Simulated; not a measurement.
**Mn3Si: the effect of functional**

Crystal: Mn3Si.

```
Mn Si
1.0
     0.00000    2.87995    2.87995
     2.87995    0.00000    2.87995
     2.87995    2.87995    0.00000
Mn Si
3 1
Direct
  0.75000 0.75000 0.75000
  0.25000 0.25000 0.25000
  0.50000 0.50000 0.50000
  0.00000 0.00000 0.00000
```

The cell isn't the ideal one: volume scaled by 1.02.

Alike in all runs:

```yaml
Program: an electronic-structure code
Task: single point
Potentials_or_basis: all-electron LAPW, scalar-relativistic
Cutoff: 278 eV (chosen from the basis error)
Basis_error_allowed: 0.002 eV/atom
k_mesh: 8 × 8 × 8
Occupations: fermi-dirac, width 0.05 eV
Spin: collinear spin, ferromagnetic start
Starting_moments: "[4.0, 4.0, 4.0, 0.0] μB"
```

```tsv
functional	pressure (GPa)	moment (μB)
LDA	?	?
PBEsol	-18.9	1.01
r2SCAN	-6.8	1.00
```

Question: What does the run with functional LDA give?

Answer: Pressure -25.9 GPa; moment 1.03 μB.

Caveats: the starting moments weren't kept.

Time and hardware: 3 timed runs behind this (inputs of 4 atoms) took 5.9 s to 2.1 min of wall time each, on 4 threads of AMD EPYC 9R45 (Zen 5) or Intel Xeon Platinum 8488C (Sapphire Rapids). The hosts were shared with other jobs. The program was a development build.
